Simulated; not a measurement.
The system is Te3As2 (Kalgoorlieite).

```xyz
10
Lattice="7.1787 -2.0099 0.0000 7.1787 2.0099 0.0000 -0.8812 0.0000 9.8597" Properties=species:S:1:pos:R:3 pbc="T T T"
Te    8.1320    0.0000    9.5097
Te    5.3441    0.0000    0.3500
Te    2.6092    0.0000    6.5173
Te   10.8670    0.0000    3.3424
Te   13.3139    0.0000    7.0319
Te    0.1622    0.0000    2.8278
As    5.0590    0.0000    5.5155
As    8.4171    0.0000    4.3442
As   10.6914    0.0000    8.4715
As    2.7847    0.0000    1.3882
```

Base run:

* Program: an electronic-structure code
* Functional: r2SCAN
* Potentials or basis: built-in PAW
* Cutoff: 500 eV
* Density cutoff: 2000 eV
* k mesh: 6 × 6 × 4
* Occupations: fixed
* Spin: no spin polarisation

Its results: band gap on the k mesh 0.55 eV, indirect (least direct gap 0.65 eV); pressure 1.3 GPa; largest force 0.134 eV/Å.

Problem. The run is repeated on the same cell with these changes: functional from r2SCAN to LDA; cutoff from 500 eV to 420 eV; density cutoff from 2000 eV to 1680 eV; level from r2scan to lda. What comes out?

Solution. Band gap on the k mesh 0.42 eV, indirect (least direct gap 0.53 eV); pressure -1.9 GPa; largest force 0.146 eV/Å.

Caveats: spin-orbit coupling is left out, which moves the levels of the heavy elements; the PAW data sets come from PBE, with cores solved anew for the run's functional, which leaves a small shift of forces and pressure.

A k mesh can miss the band edges.

Not every run made on this cell is shown here.

Wall time of the runs with 10 atoms in the input: LDA band structure, 30 s; r2SCAN band structure, 61 s. They ran on 2 threads of AMD EPYC 7R13 (Zen 3). Launch command: `dft run input.yaml --threads 2 --pin off --max-ram 29491MiB --backend cpu --events-out ev --progress --plain --runs-dir out`. The times give a sense of scale, and aren't a controlled comparison. The hosts were shared, so the times are rough. The program was a development build.
